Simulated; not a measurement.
Runs of the program on Ti2Ag. The cell holds a slab with vacuum, 6 atoms: a = 2.945 Å, b = 2.945 Å, c = 24.968 Å, α = 90.00°, β = 90.00°, γ = 90.00°.

| level | cutoff (eV) | gap on the mesh (eV) | largest force (eV/Å) | work function (eV) |
| --- | --- | --- | --- | --- |
| revPBE | 420 | none | 0.12 | 3.76 |
| RPBE | 420 | none | 0.12 | 3.75 |
| LDA | 420 | none | 0.61 | 4.17 |
| r2SCAN | 500 | none | 0.20 | (a) |
| BLYP | 420 | none | 0.19 | 3.59 |
| PBEsol | 420 | none | 0.39 | (c) |
| PBE | 420 | none | (b) | 3.91 |

Alike in all rows: task projected density of states; potentials or basis built-in PAW; no spin polarisation; cell the (0 0 1) slab of Ti2Ag, cut from the database cell, not relaxed; k mesh 9 × 9 × 1; smearing fermi-dirac 0.05 eV.

Problem. Estimate the missing entries.

Solution. (a) 3.89; (b) 0.13; (c) 3.98.

Caveats: the density of states is complete only up to the lowest level of the last band computed; the PAW data sets come from PBE, with cores solved anew for the run's functional, which leaves a small shift of forces and pressure (some runs); the potentials were made for another functional, which shifts forces and pressure (some runs).

A k mesh can miss the band edges, and the runs leave out spin-orbit coupling on Ag.

A gap of «none» marks a metal or a gap under the smearing width.

Not every run made on this cell is shown here.

Run times: 7 timed runs behind this (inputs of 6 atoms) needed 17 to 34 s of wall time each (median 18 s), on 4 threads of Arm Neoverse V2. Launch command: `dft run input.yaml --threads 4 --pin off --max-ram 11264MiB --backend cpu --events-out ev --progress --plain --runs-dir out`. The hosts were shared, and the program was a development build.
